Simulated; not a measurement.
Equation of state of LiHg from a dense series

```xyz
2
Lattice="3.2870 0.0000 0.0000 0.0000 3.2870 0.0000 0.0000 0.0000 3.2870" Properties=species:S:1:pos:R:3 pbc="T T T"
Li    0.0000    0.0000    0.0000
Hg    1.6435    1.6435    1.6435
```

Atoms are numbered in the order listed.

Conventional cell: a = 3.287 Å, b = 3.287 Å, c = 3.287 Å, α = 90.00°, β = 90.00°, γ = 90.00°. Around Li (atom 1) lie 8 Hg at 2.85 Å. Hg (atom 2) is surrounded by 8 Li at 2.85 Å.

The cell is COD entry 9008816, as deposited and not checked against the literature; nothing was relaxed.

No spin–orbit coupling, which matters for the heavy atoms here.

All numbers below come from an electronic-structure code, DFT, PBEsol, all-electron LAPW, scalar-relativistic.

Numerical set-up: a Γ-centred 12×12×12 k mesh, Fermi–Dirac smearing of 0.05 eV, basis error target 0.25 meV/atom, no spin polarisation.

The cell is scaled evenly. Fractional coordinates are held (clamped ions).

```csv
V (Å³/atom),P (GPa)
16.692,1.52
17.047,0.57
17.402,-0.28
17.579,-0.66
17.757,-1.02
17.935,-1.36
18.112,-1.68
18.467,-2.25
```

Q: Fit a third-order Birch–Murnaghan curve to the pressures.

A: P = (3B0/2)(y^(7/2) − y^(5/2))[1 + (3/4)(B0′ − 4)(y − 1)] with y = (V0/V)^(2/3) fits within 0.01 GPa for V0 = 17.280 Å³/atom, B0 = 40.2 GPa and B0′ = 5.14.

Q: Predict the pressure at the withheld volume, 18.822 Å³/atom.

A: There y = 0.9446, so the fit gives -2.76 GPa; the run gave -2.73 GPa.

Time and hardware: 9 timed runs behind this (inputs of 2 atoms) took 8.6 to 11 s of wall time each (median 9.3 s), on one thread of Intel Xeon 6975P-C (Granite Rapids). Launch command: `dft run input.yaml --threads 1 --pin off --max-ram 3072MiB --backend cpu --events-out ev --progress --plain --runs-dir out`. The hosts were shared, and the program was a development build.
